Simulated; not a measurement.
The system is SiC (Moissanite 3C).

```xyz
2
Lattice="0.0000 2.1790 2.1790 2.1790 0.0000 2.1790 2.1790 2.1790 0.0000" Properties=species:S:1:pos:R:3 pbc="T T T"
Si    0.0000    0.0000    0.0000
C     3.2685    3.2685    3.2685
```

- Program: an electronic-structure code
- Task: relaxation of cell and atoms
- Functional: revPBE
- Dispersion: D3(BJ)
- Potentials or basis: all-electron LAPW, scalar-relativistic
- Basis error allowed: 0.001 eV/atom
- k mesh: 10 × 10 × 10
- Occupations: fermi-dirac, width 0.05 eV
- Spin: no spin polarisation

At the start: volume 10.35 Å³/atom.

Question: How do energy, volume and symmetry change on relaxing?

Answer: Over 4 steps the energy falls by 2.0 meV/atom and the volume is 10.17 Å³/atom (-1.7 %); space group F-43m (No. 216, to 0.05 Å).

Step by step:
| step | energy change (eV) | largest force (eV/Å) | volume (Å³) |
| --- | --- | --- | --- |
| 1 | 0.0000 | 0.0000 | 20.69 |
| 2 | -0.0031 | 0.0000 | 20.51 |
| 3 | -0.0041 | 0.0000 | 20.34 |
| 4 | -0.0041 | 0.0000 | 20.34 |

Final structure:
```yaml
crystal:
  lattice:
    - [0.00000, 2.16654, 2.16654]
    - [2.16654, 0.00000, 2.16654]
    - [2.16654, 2.16654, 0.00000]
  atoms:
    - { symbol: Si, position: [0.00000, 0.00000, 0.00000] }
    - { symbol: C, position: [0.75000, 0.75000, 0.75000] }
```

Cost: the revPBE+D3(BJ) cell relaxation behind this (2 atoms in its input) took 24 s of wall time on one thread of Intel Xeon at 2.5 GHz (Skylake/Cascade Lake), with a peak memory of 0.29 GiB. Command: `dft run input.yaml --threads 1 --pin off --max-ram 3072MiB --backend cpu --events-out ev --progress --plain --runs-dir out`. The host was shared with other jobs. The program was a development build.
